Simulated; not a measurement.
# MnI2 (P-3m1): the volume from the results

The reference geometry is a structure as deposited in COD (the entry's cell lengths or inner coordinates differ somewhat from later room-temperature determinations); nothing is relaxed.

Functional, mesh and filling: LDA, 9×9×5 k mesh, Fermi–Dirac smearing of 0.05 eV. PAW means the program on its default frozen-core files. Site moments are integrated in spheres about the atoms.

The run was typed so:

```yaml
crystal:
  lattice:
    - [4.16, 0.0, 0.0]
    - [-2.08, 3.6026656797, 0.0]
    - [0.0, 0.0, 6.82]
  atoms:
    - { symbol: Mn, position: [0.0, 0.0, 0.0], spin: 4.0 }
    - { symbol: I, position: [0.3333333333, 0.6666666667, 0.25] }
    - { symbol: I, position: [0.6666666667, 0.3333333333, 0.75] }
magnetization:
  spin_polarized: true
kpoints:
  mp_grid: { grid: [9, 9, 5] }
scf:
  occupations: { method: fermi_dirac, width: 0.05 }
  lower_state_search: "off"
hamiltonian:
  xc: lda
  pseudopotentials: { kind: paw }
output:
  forces: true
  stress: true
  eigenvalues: true
  populations: true
```

Command: `dft run input.yaml --threads 2 --pin off --max-ram 6144MiB --backend cpu --events-out ev --progress --plain --runs-dir out`

The cell is scaled evenly, and every run starts from the same moments. Some of the runs:

| V/V₀ | cell moment (μB) | largest site moment (μB) | F − F(V₀) (meV/atom) |
| --- | --- | --- | --- |
| 0.8 | 4.92 | 4.18 | -14 |
| 1 | 5.00 | 4.45 | 0 |
| 1.1 | 5.00 | 4.53 | 104 |

**Question.** Another run of the series gave cell moment (μB) = 2.78, largest site moment (μB) = 2.53, F − F(V₀) (meV/atom) = 233. At which V/V₀ was it made?
A. 1.04
B. 0.86
C. 0.96
D. 1.25
E. 0.74
F. 0.92
G. 0.66

**Answer.** G. V/V₀ = 0.66.

**Question.** Another run of the series gave cell moment (μB) = 4.58, largest site moment (μB) = 3.90, F − F(V₀) (meV/atom) = 74. At which V/V₀ was it made?
A. 0.86
B. 0.74
C. 1.04
D. 0.96
E. 0.92
F. 1.25
G. 0.66

**Answer.** B. V/V₀ = 0.74.

The whole series:

| V/V₀ | cell moment (μB) | largest site moment (μB) | F − F(V₀) (meV/atom) |
| --- | --- | --- | --- |
| 0.66 | 2.78 | 2.53 | 233 |
| 0.74 | 4.58 | 3.90 | 74 |
| 0.8 | 4.92 | 4.18 | -14 |
| 0.86 | 5.00 | 4.30 | -52 |
| 0.92 | 5.00 | 4.37 | -49 |
| 0.96 | 5.00 | 4.41 | -30 |
| 1 | 5.00 | 4.45 | 0 |
| 1.04 | 5.00 | 4.48 | 37 |
| 1.1 | 5.00 | 4.53 | 104 |
| 1.25 | 5.00 | 4.62 | 304 |

The PAW files were made with PBE; the program remakes their cores once for the run's functional and then keeps them frozen. Under strong compression frozen cores are worth checking against an all-electron run. The runs typed with the search for lower states off end where their start leads. Spin–orbit coupling is left out although heavy atoms are present. The magnetic state is the one that this cell and start allow. It needn't be the compound's measured order, which may need a larger cell or be absent.

Cost: 10 timed runs behind this (inputs of 3 atoms) took 8.8 to 18 s of wall time each (median 13 s), on 2 threads of Intel Xeon Platinum 8259CL (Skylake/Cascade Lake). The hosts were shared, and the program was a development build.
